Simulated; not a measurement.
The system is ScF3.

```
CELL_PARAMETERS angstrom
4.01245 0.00000 0.00000
0.00000 4.01245 0.00000
0.00000 0.00000 4.01245
ATOMIC_POSITIONS crystal
Sc 0.00000 0.00000 0.00000
F 0.00000 0.00000 0.50000
F 0.00000 0.50000 0.00000
F 0.50000 0.00000 0.00000
```

Base run:

```yaml
Program: an electronic-structure code
Functional: PBEsol
Potentials_or_basis: all-electron LAPW, scalar-relativistic
Cutoff: 355 eV (chosen from the basis error)
Basis_error_allowed: 0.002 eV/atom
k_mesh: 7 × 7 × 7
Occupations: fermi-dirac, width 0.05 eV
Spin: no spin polarisation
```

Its results: band gap on the k mesh 6.32 eV, indirect (least direct gap 6.82 eV); pressure 0.6 GPa.

Task: The run is repeated on the same cell with these changes: potentials or basis from all-electron LAPW, scalar-relativistic to all-electron LAPW, non-relativistic. What comes out?

Result: Band gap on the k mesh 6.24 eV, indirect (least direct gap 6.74 eV); pressure 0.8 GPa.

A k mesh can miss the band edges.

Of two timed runs behind this (PBEsol band structure; inputs of 4 atoms), the shorter needed 9.7 s of wall time and the longer 9.9 s, on 2 threads of Arm Neoverse V2. The hosts were shared with other jobs. The program was a development build.
